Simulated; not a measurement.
Crystal: LiO.

```
CELL_PARAMETERS angstrom
2.53812 0.00000 0.00000
0.00000 2.53812 0.00000
0.00000 0.00000 2.53812
ATOMIC_POSITIONS crystal
O 0.00000 0.00000 0.00000
Li 0.50000 0.50000 0.50000
```

The cell comes from a database or a generator and needn't be the stable form of this composition.

| Item | Value |
| --- | --- |
| Program | unnamed code |
| Task | relaxation of cell and atoms |
| Functional | r2SCAN |
| Potentials or basis | built-in PAW |
| Cutoff | 500 eV (not typed: the program's choice for these potentials) |
| k mesh | 10 × 10 × 10 |
| Occupations | fermi-dirac, width 0.05 eV |
| Spin | no spin polarisation |

At the start: volume 8.18 Å³/atom.

Question: Where does the relaxation end?

Answer: It ends after 6 steps and the volume is 7.44 Å³/atom (-9.0 %); space group Pm-3m (No. 221, to 0.05 Å).

Step by step:
```csv
step,energy change (eV),largest force (eV/Å),volume (Å³)
1,0.0000,0.0000,16.35
2,-0.0250,0.0000,15.72
3,-0.0384,0.0000,14.74
4,-0.0387,0.0000,14.89
5,-0.0388,0.0000,14.88
6,-0.0381,0.0000,14.88
```

Final structure:
```xyz
2
Lattice="2.4596 0.0000 0.0000 0.0000 2.4596 0.0000 0.0000 0.0000 2.4596" Properties=species:S:1:pos:R:3 pbc="T T T"
O     0.0000    0.0000    0.0000
Li    1.2298    1.2298    1.2298
```

Caveat: the plane-wave basis is chosen anew once the cell has moved, so the energies of steps on either side of that aren't comparable; an odd number of electrons without spin polarisation forces a metal; a magnetic or distorted state may lie lower; the PAW data sets come from PBE, with cores solved anew for the run's functional, which leaves a small shift of forces and pressure.

The r2SCAN cell relaxation behind this (2 atoms in its input) took 4.7 s on 2 threads of Arm Neoverse V1, with a peak memory of 0.31 GiB. Command: `dft run input.yaml --threads 2 --pin off --max-ram 5632MiB --backend cpu --events-out ev --progress --plain --runs-dir out`. The host was shared, and the program was a development build.
